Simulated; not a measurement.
Strain and the gap of BaF2 (Fm-3m)

A 3-atom cell of BaF2 started from a crystallographic database, relaxed with r2SCAN in a plane-wave code. It is cubic, Fm-3m (No. 225); a = 6.194 Å in the conventional setting, 19.81 Å³ an atom. Ba has 8 F at 2.68 Å; F has 4 Ba at 2.68 Å.

The axes x, y and z are those of this cell:
```
Ba F
1.0
     0.00000    3.09716    3.09716
     3.09716    0.00000    3.09716
     3.09716    3.09716    0.00000
Ba F
1 2
Direct
  0.00000 0.00000 0.00000
  0.25000 0.25000 0.25000
  0.75000 0.75000 0.75000
```

Unstrained: PBE gives an indirect gap of 6.840 eV, from Γ–K (0.61 of the way from Γ) to Γ; the least direct gap is 6.940 eV at Γ. The r2SCAN gap is indirect, 7.412 eV (Γ–K (0.61 of the way from Γ) to Γ), below the direct gap of 7.516 eV at Γ. The HSE06 gap is indirect, 8.765 eV (Γ–K (0.61 of the way from Γ) to Γ), below the direct gap of 8.876 eV at Γ. Meshes: PBE 8×8×8, r2SCAN 8×8×8, HSE06 6×6×6. Strains are changes of length per length. After each strain the atoms were relaxed again with r2SCAN within the symmetry that the strain leaves, so tilts or polar shifts that break it weren't tested; points keep the names that they have in the unstrained zone. The values are computed, spin-unpolarised, and not measurements.

Changes of the least gap in eV (an overlap counts as a negative gap):
```tsv
strain	volume change (%)	space group	PBE	r2SCAN	HSE06	energy rise, r2SCAN (meV/atom)
uniaxial +5.45 % along y	+5.5	I4/mmm	-0.313	-0.304	-0.318	16.4
uniaxial +5.19 % along x	+5.2	I4/mmm	-0.296	-0.287	-0.301	14.9
```

Uniaxial +5.45 % along y, other directions held. HSE06: the gap goes from 8.765 to 8.447 eV (-0.318 eV); the edges go from Γ–K (0.61) → Γ to (0.073, 0.240, -1/6) → Γ. Stress change with r2SCAN, compression positive: xx -2.00, yy -4.78, zz -2.00 GPa.

Uniaxial +5.19 % along x, other directions held. HSE06: the gap goes from 8.765 to 8.464 eV (-0.301 eV); the edges go from Γ–K (0.61) → Γ to (0.240, 0.073, -1/6) → Γ. Stress change with r2SCAN, compression positive: xx -4.56, yy -1.92, zz -1.92 GPa.

Spin-orbit coupling is left out.

Where an edge lies off the special points, it is a point of the mesh or the k point where a search put PBE's edge or least direct gap, reused for the other functionals, whose own edges may lie a little apart.

Coordinates of k points refer to the reciprocal vectors of the primitive cell of the runs.

The meshes of the hybrids are coarse, so their gaps aren't converged to the digits shown.

Wall time of the runs with 3 atoms in the input: PBE single point (3 runs), 0.65 to 1.3 s each; r2SCAN single point (3 runs), 1.5 to 3.1 s each; HSE06 single point (3 runs), 29 to 47 s each. They ran on 4 threads of Arm Neoverse V2. Launch command: `dft run input.yaml --threads 4 --pin off --max-ram 5529MiB --backend cpu --events-out ev --progress --plain --runs-dir out`. The times give a sense of scale, and aren't a controlled comparison. The hosts were shared, so the times are rough. The program was a development build.
